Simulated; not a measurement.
# BaSi2: response to a stretch of c alone

One table from this session's results is given with a row withheld; the runs are named, their logs left out.

Computed with an electronic-structure code (DFT PBE, scalar-relativistic, plane waves, PAW, unless a step's input says otherwise).

2 further runs of the same task are left out: 2 set aside as unsound or not needed.

### The structure to begin with

It takes space group P-3m1 (No. 164, trigonal). Conventional cell: a = 4.070 Å, b = 4.070 Å, c = 5.337 Å, α = 90.00°, β = 90.00°, γ = 120.00°. Around Ba (site symmetry -3m) lie 6 Si at 3.31 Å. Si (site symmetry 3m) is surrounded by 3 Si at 2.45 Å and 3 Ba at 3.31 Å.

As a file:

```
Ba Si
1.0
     4.07044    0.00000    0.00000
    -2.03522    3.52511    0.00000
     0.00000    0.00000    5.33658
Ba Si
1 2
Direct
  0.00000 0.00000 0.00000
  0.33333 0.66667 0.43632
  0.66667 0.33333 0.56368
```

This cell was relaxed beforehand with the same method: volume 25.52 Å³/atom, gap on the mesh none (metal).

The unstrained cell was computed beforehand with the same settings: E(σ→0) = -7222.2682 eV for 3 atoms, gap none (metal).

Set-up of the first run:

input.yaml

```yaml
crystal:
  lattice:
    - [4.0704445976, 0.0, 0.0]
    - [-2.0352222988, 3.5251084263, 0.0]
    - [0.0, 0.0, 5.256534127]
  atoms:
    - { symbol: Ba, position: [0.0, 0.0, 0.0] }
    - { symbol: Si, position: [0.3333333333, 0.6666666667, 0.4363192312] }
    - { symbol: Si, position: [0.6666666667, 0.3333333333, 0.5636807688] }
basis:
  ecutwfc: 420
kpoints:
  mp_grid: { grid: [12, 12, 8] }
hamiltonian:
  xc: pbe
scf:
  occupations: { method: gaussian, width: 0.1 }
output:
  forces: true
  stress: true
  eigenvalues: true
relax:
  adjacent_minimum: "off"
  f_tol: 0.008
  max_steps: 40
```

Started as:

```console
> dft run input.yaml --threads 1 --pin off --max-ram 1331MiB --backend cpu --events-out ev --progress --plain --runs-dir out
```

Steps of the session up to this table: Strain -1.5 %; The cell strained by +1.5 %; The cell strained by -3.0 %; At +3.0 %; The cell strained by -4.5 %; At +4.5 %.

One of the session's tables, all rows but one given; the rest of the session is left out.

It belongs to the step «Energy and stress against strain (a metal throughout)». Lengths are those of the vectors of the cell that was run; stresses in GPa:

| strain (%) | ΔE (meV/atom) | c (Å) |
| --- | --- | --- |
| -4.5 | 12.6 | 5.096 |
| -3.0 | 5.6 | 5.176 |
| -1.5 | 1.4 | 5.257 |
| +0.0 | 0.0 | 5.337 |
| +1.5 | 1.3 | 5.417 |
| +3.0 | ? | ? |
| +4.5 | 11.1 | 5.577 |

**Question.** Estimate the row for strain (%) = +3.0.

Worked estimate for «ΔE (meV/atom)». A straight line through the neighbours (1.5, 1.3) and (4.5, 11.1) gives 1.3 + (11.1 − 1.3) × (3.0 − 1.5) / (4.5 − 1.5) = 6.2; a parabola fitted to 3 rows on both sides gives 5.0.

As computed: ΔE (meV/atom): 5.0; c (Å): 5.497. In «ΔE (meV/atom)» the line misses by +1.2 and the parabola by 0.0.

ΔE is over the unstrained cell. Stress in GPa, positive in compression, on the Cartesian axes of the input. 

To keep in mind: Warnings in the runs' records: stress scf threshold loose.

Wall times with 3 atoms in the input: PBE single point, 8.6 s on one thread (processor not recorded); PBE relaxation (6 runs), 18 to 20 s each on one thread (processor not recorded); PBE cell relaxation, 48 s on one thread of Arm Neoverse V2. This isn't a like-for-like benchmark. Some hosts were shared, so the times are rough. The program was a development build.
